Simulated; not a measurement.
## VPt₂: hydrostatic pressure series

Theory: DFT PBEsol, scalar-relativistic, plane waves, PAW. Run with 420 eV cutoff, 18×18×18 k-mesh, Gaussian smearing of 0.10 eV, no spin polarisation.

The relaxed crystal:

```
V Pt
1.0
    -1.35372    1.89220    4.15012
     1.35372   -1.89220    4.15012
     1.35372    1.89220   -4.15012
V Pt
1 2
Direct
  0.00000 0.00000 0.00000
  0.33922 0.33922 0.00000
  0.66078 0.66078 0.00000
```

Cell and atoms are relaxed at each pressure within the symmetry of the start, at zero temperature, so transitions that lower the symmetry aren't seen. The k-mesh given is that at zero pressure and may differ at others. a, b and c are the lengths of the cell vectors above.

Spin–orbit coupling is left out, which can shift energies with elements as heavy as these.

```csv
P (GPa),V (Å³/atom),V/V0,a (Å),b (Å),c (Å)
-2,14.28,1.007,4.770,4.770,4.770
0,14.17,1.000,4.758,4.758,4.758
2,14.07,0.993,4.746,4.746,4.746
5,13.93,0.983,4.728,4.728,4.728
10,13.71,0.967,4.702,4.702,4.702
20,13.33,0.940,4.656,4.656,4.656
40,12.70,0.896,4.579,4.579,4.579
```

Q: What bulk modulus and pressure derivative fit these points?

A: A third-order Birch–Murnaghan fit gives B0 = 278 GPa and B0' = 4.9.

Run times: 7 of the runs behind this (inputs of 3 atoms) took 54 s to 7.4 min of wall time each (median 71 s), on one thread of AMD EPYC 9R45 (Zen 5) or Arm Neoverse V1. For example: PBEsol cell relaxation, 7.4 min. The hosts were shared, and the program was a development build.
